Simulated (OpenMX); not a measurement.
# InTe (Pm-3m) in OpenMX: notebook, part 2 of 2

OpenMX 3.8.5. Earlier steps stand in the parts before.

### 4 Single point, PBE (atoms moved at random, drawn with an rms of 0.05 Å)

The input, InTe.dat:

```
System.CurrrentDirectory             ./
System.Name                          InTe
DATA.PATH                            ./DFT_DATA13
level.of.stdout                      1
level.of.fileout                     0
Species.Number                       2
<Definition.of.Atomic.Species
  Te  Te7.0-s3p3d2f1         Te_PBE13
  In  In7.0-s3p2d2f1         In_PBE13
Definition.of.Atomic.Species>

Atoms.Number                         2
Atoms.SpeciesAndCoordinates.Unit     FRAC
<Atoms.SpeciesAndCoordinates
    1  Te    0.5025930000    0.5042600000    0.4980640000   8.000  8.000
    2  In    0.0013590000    0.0099140000    0.0075650000   6.500  6.500
Atoms.SpeciesAndCoordinates>

Atoms.UnitVectors.Unit               Ang
<Atoms.UnitVectors
     3.8823560000    0.0000000000    0.0000000000
     0.0000000000    3.8823560000    0.0000000000
     0.0000000000    0.0000000000    3.8823560000
Atoms.UnitVectors>

scf.XcType                           GGA-PBE
scf.SpinPolarization                 off
scf.ElectronicTemperature            580.226
scf.energycutoff                     500.0
scf.maxIter                          100
scf.EigenvalueSolver                 band
scf.Kgrid                            7 7 7
scf.Mixing.Type                      rmm-diisk
scf.Init.Mixing.Weight               0.05
scf.Min.Mixing.Weight                0.001
scf.Max.Mixing.Weight                0.3
scf.Mixing.History                   25
scf.Mixing.StartPulay                8
scf.criterion                        1.0e-8
scf.stress.tensor                    on
MD.Type                              nomd
```

Potentials or basis: OpenMX 2013 PBE set, Te7.0-s3p3d2f1, In7.0-s3p2d2f1, grid cutoff 500 Ry.

Run with:

```sh
openmx InTe.dat -nt 1 > InTe.std
```

InTe.out:

```text
Required cutoff energy (Ryd) for 3D-grids = 500.0000
      Used cutoff energy (Ryd) for 3D-grids = 534.6861, 534.6861, 534.6861
  Num. of grids of a-, b-, and c-axes = 54, 54, 54

  Num.Grid1.    54
  Num.Grid2.    54
  Num.Grid3.    54

  Cell_Volume =    394.895856009393 (Bohr^3)
  GridVol     =      0.002507848499 (Bohr^3)
  Cell vectors (bohr) of the grid cell (gtv)
    gtv_a =  0.135862759817,  0.000000000000,  0.000000000000
    gtv_b =  0.000000000000,  0.135862759817,  0.000000000000
    gtv_c =  0.000000000000,  0.000000000000,  0.135862759817
    |gtv_a| =  0.135862759817
    |gtv_b| =  0.135862759817
    |gtv_c| =  0.135862759817

***********************************************************

***********************************************************
                  SCF history at MD= 1
***********************************************************

   SCF=   1  NormRD=  1.000000000000  Uele= -24.335017122900
   SCF=   2  NormRD=  0.522810798532  Uele= -24.348155952013
   SCF=   3  NormRD=  0.456161798903  Uele= -24.365687373300
   SCF=   4  NormRD=  0.228268288333  Uele= -24.436179218434
   SCF=   5  NormRD=  0.140332096691  Uele= -24.494185397937
   SCF=   6  NormRD=  0.094890165413  Uele= -24.534044505064
   SCF=   7  NormRD=  0.065417735713  Uele= -24.559957812760
   SCF=   8  NormRD=  0.045338874232  Uele= -24.576528276916
   SCF=   9  NormRD=  0.003344760680  Uele= -24.607354499676
   SCF=  10  NormRD=  0.002323739513  Uele= -24.606239721338
   SCF=  11  NormRD=  0.000222425300  Uele= -24.606692280043
   SCF=  12  NormRD=  0.000020845783  Uele= -24.606564656420
   SCF=  13  NormRD=  0.000008039219  Uele= -24.606570513990
   SCF=  14  NormRD=  0.000000336915  Uele= -24.606570958596
   SCF=  15  NormRD=  0.000000033421  Uele= -24.606570742888
   SCF=  16  NormRD=  0.000000008197  Uele= -24.606570742410

***********************************************************
        Total energy (Hartree) at MD = 1
***********************************************************

  Uele.        -24.606570742410

  Ukin.        108.167023743014
  UH0.       -1356.877427860376
  UH1.           0.004118562717
  Una.         -84.560792772443
  Unl.         -23.298306128713
  Uxc0.        -12.659807352226
  Uxc1.        -12.659807352226
  Ucore.      1225.546186779832
  Uhub.          0.000000000000
  Ucs.           0.000000000000
  Uzs.           0.000000000000
  Uzo.           0.000000000000
  Uef.           0.000000000000
  UvdW           0.000000000000
  Utot.       -156.338812380422

  Note:
[... 19 lines left out ...]
  (see also PRB 72, 045121(2005) for the energy contributions)

  Chemical potential (Hartree)      -0.150051431297

***********************************************************
           Eigenvalues (Hartree) of SCF KS-eq.
***********************************************************

   Chemical Potential (Hatree) =  -0.15005143129690
   Number of States            =  29.00000000000010
   Eigenvalues
[... 85 lines left out ...]

  Total spin moment (muB)   0.000000000

                    Up spin      Down spin     Sum           Diff
      1   Te      8.026463940  8.026463940  16.052927880   0.000000000
      2   In      6.473536060  6.473536060  12.947072120   0.000000000

 Sum of MulP: up   =    14.50000 down          =    14.50000
              total=    29.00000 ideal(neutral)=    29.00000

  Decomposed Mulliken populations

    1   Te          Up spin      Down spin     Sum           Diff
            multiple
  s           0    0.974865699  0.974865699   1.949731397   0.000000000
   sum over m      0.974865699  0.974865699   1.949731397   0.000000000
  s           1   -0.002786318 -0.002786318  -0.005572637   0.000000000
   sum over m     -0.002786318 -0.002786318  -0.005572637   0.000000000
  s           2   -0.004405084 -0.004405084  -0.008810168   0.000000000
   sum over m     -0.004405084 -0.004405084  -0.008810168   0.000000000
   sum over m+mul  0.967674296  0.967674296   1.935348592   0.000000000
  px          0    0.617863990  0.617863990   1.235727979   0.000000000
  py          0    0.617953994  0.617953994   1.235907987   0.000000000
  pz          0    0.618116996  0.618116996   1.236233993   0.000000000
   sum over m      1.853934980  1.853934980   3.707869959   0.000000000
  px          1   -0.008001524 -0.008001524  -0.016003049   0.000000000
  py          1   -0.007995657 -0.007995657  -0.015991313   0.000000000
  pz          1   -0.007984796 -0.007984796  -0.015969591   0.000000000
   sum over m     -0.023981977 -0.023981977  -0.047963954   0.000000000
  px          2   -0.002140693 -0.002140693  -0.004281385   0.000000000
  py          2   -0.002141737 -0.002141737  -0.004283473   0.000000000
  pz          2   -0.002145249 -0.002145249  -0.004290498   0.000000000
   sum over m     -0.006427678 -0.006427678  -0.012855356   0.000000000
   sum over m+mul  1.823525325  1.823525325   3.647050650   0.000000000
  d3z^2-r^2   0    1.000037971  1.000037971   2.000075941   0.000000000
  dx^2-y^2    0    1.000036073  1.000036073   2.000072145   0.000000000
  dxy         0    0.999875703  0.999875703   1.999751407   0.000000000
  dxz         0    0.999876198  0.999876198   1.999752397   0.000000000
  dyz         0    0.999876418  0.999876418   1.999752837   0.000000000
   sum over m      4.999702363  4.999702363   9.999404726   0.000000000
  d3z^2-r^2   1    0.045220606  0.045220606   0.090441212   0.000000000
  dx^2-y^2    1    0.045216993  0.045216993   0.090433985   0.000000000
  dxy         1    0.032987656  0.032987656   0.065975312   0.000000000
  dxz         1    0.032946045  0.032946045   0.065892090   0.000000000
  dyz         1    0.032924159  0.032924159   0.065848317   0.000000000
   sum over m      0.189295458  0.189295458   0.378590916   0.000000000
   sum over m+mul  5.188997821  5.188997821  10.377995643   0.000000000
  f5z^2-3r^2  0    0.007933546  0.007933546   0.015867092   0.000000000
  f5xz^2-xr^2 0    0.005566771  0.005566771   0.011133542   0.000000000
  f5yz^2-yr^2 0    0.005561180  0.005561180   0.011122360   0.000000000
  fzx^2-zy^2  0    0.004144773  0.004144773   0.008289546   0.000000000
  fxyz        0    0.010002557  0.010002557   0.020005114   0.000000000
  fx^3-3*xy^2 0    0.006529524  0.006529524   0.013059047   0.000000000
  f3yx^2-y^3  0    0.006528147  0.006528147   0.013056294   0.000000000
   sum over m      0.046266498  0.046266498   0.092532995   0.000000000
   sum over m+mul  0.046266498  0.046266498   0.092532995   0.000000000

    2   In          Up spin      Down spin     Sum           Diff
            multiple
  s           0    0.818427244  0.818427244   1.636854487   0.000000000
   sum over m      0.818427244  0.818427244   1.636854487   0.000000000
  s           1    0.004702864  0.004702864   0.009405727   0.000000000
   sum over m      0.004702864  0.004702864   0.009405727   0.000000000
  s           2    0.000228127  0.000228127   0.000456254   0.000000000
   sum over m      0.000228127  0.000228127   0.000456254   0.000000000
   sum over m+mul  0.823358234  0.823358234   1.646716469   0.000000000
  px          0    0.182468820  0.182468820   0.364937641   0.000000000
  py          0    0.182452209  0.182452209   0.364904419   0.000000000
  pz          0    0.182423458  0.182423458   0.364846916   0.000000000
   sum over m      0.547344488  0.547344488   1.094688976   0.000000000
  px          1   -0.014422989 -0.014422989  -0.028845979   0.000000000
  py          1   -0.014430151 -0.014430151  -0.028860302   0.000000000
  pz          1   -0.014430938 -0.014430938  -0.028861876   0.000000000
   sum over m     -0.043284079 -0.043284079  -0.086568158   0.000000000
   sum over m+mul  0.504060409  0.504060409   1.008120818   0.000000000
  d3z^2-r^2   0    0.998779734  0.998779734   1.997559469   0.000000000
  dx^2-y^2    0    0.998774024  0.998774024   1.997548048   0.000000000
  dxy         0    0.997624382  0.997624382   1.995248765   0.000000000
  dxz         0    0.997628011  0.997628011   1.995256023   0.000000000
  dyz         0    0.997629487  0.997629487   1.995258974   0.000000000
   sum over m      4.990435639  4.990435639   9.980871278   0.000000000
  d3z^2-r^2   1    0.012559220  0.012559220   0.025118439   0.000000000
  dx^2-y^2    1    0.012551603  0.012551603   0.025103206   0.000000000
  dxy         1    0.027244118  0.027244118   0.054488237   0.000000000
  dxz         1    0.027220372  0.027220372   0.054440745   0.000000000
  dyz         1    0.027207088  0.027207088   0.054414175   0.000000000
   sum over m      0.106782401  0.106782401   0.213564802   0.000000000
   sum over m+mul  5.097218040  5.097218040  10.194436081   0.000000000
  f5z^2-3r^2  0    0.005802750  0.005802750   0.011605500   0.000000000
  f5xz^2-xr^2 0    0.005718797  0.005718797   0.011437594   0.000000000
  f5yz^2-yr^2 0    0.005706370  0.005706370   0.011412741   0.000000000
  fzx^2-zy^2  0    0.005648607  0.005648607   0.011297215   0.000000000
  fxyz        0    0.014471636  0.014471636   0.028943272   0.000000000
  fx^3-3*xy^2 0    0.005778698  0.005778698   0.011557395   0.000000000
  f3yx^2-y^3  0    0.005772518  0.005772518   0.011545036   0.000000000
   sum over m      0.048899376  0.048899376   0.097798752   0.000000000
   sum over m+mul  0.048899376  0.048899376   0.097798752   0.000000000

***********************************************************
       xyz-coordinates (Ang) and forces (Hartree/Bohr)
***********************************************************

<coordinates.forces
  2
    1    Te     1.95124   1.95772   1.93366  -0.000025865375  0.000073528775  0.000125126999
    2    In     0.00528   0.03849   0.02937  -0.000032388608 -0.000033034754 -0.000285776818
coordinates.forces>

***********************************************************
       Fractional coordinates of the final structure
***********************************************************

     1     Te     0.50259300000000   0.50426000000000   0.49806400000000
     2     In     0.00135900000000   0.00991400000000   0.00756500000000
```

Results:

- Free energy: -4254.2135 eV
- Pressure: 0.5 GPa
- Largest force: 0.015 eV/Å
- Band gap on the k mesh: none (metal or under the smearing width)
- Mulliken charges: Te -0.05; In +0.05 e

Forces in eV/Å, atoms in the order of the input:
```
Te  -0.001  0.004  0.006
In  -0.002 -0.002 -0.015
```

Caveat: Mulliken charges move with the basis; the basis of atomic orbitals isn't converged, which shifts pressures, moduli and gaps.

### 5 For comparison

An earlier run on the cell as given: functional PBE; potentials or basis OpenMX 2013 PBE set, Te7.0-s3p2d2f1, In7.0-s3p2d2, grid cutoff 500 Ry; k mesh 7 × 7 × 7; occupations fermi-dirac, width 0.05 eV; no spin polarisation.

- Pressure: 0.8 GPa
- Band gap on the k mesh: none (metal or under the smearing width)
- Mulliken charges: Te -0.51; In +0.51 e

### 6 Summary

```tsv
potentials or basis	cell	gap on the mesh (eV)	pressure (GPa)	largest force (eV/Å)
OpenMX 2013 PBE set, Te7.0-s3p2d2, In7.0-s3p2d1, grid cutoff 500 Ry	atoms moved at random, drawn with an rms of 0.05 Å	none	0.8	0.04
OpenMX 2013 PBE set, Te7.0-s3p3d2f1, In7.0-s3p2d2f1, grid cutoff 500 Ry	atoms moved at random, drawn with an rms of 0.05 Å	none	0.5	0.01
OpenMX 2013 PBE set, Te7.0-s3p2d2f1, In7.0-s3p2d2, grid cutoff 500 Ry	as given	none	0.8	-
```

Alike in all rows: task single point; level PBE; no spin polarisation; k mesh 7 × 7 × 7; smearing fermi-dirac 0.05 eV.

Caveats: the basis of atomic orbitals isn't converged, which shifts pressures, moduli and gaps.

Absolute energies hang on the potentials; compare differences alone.
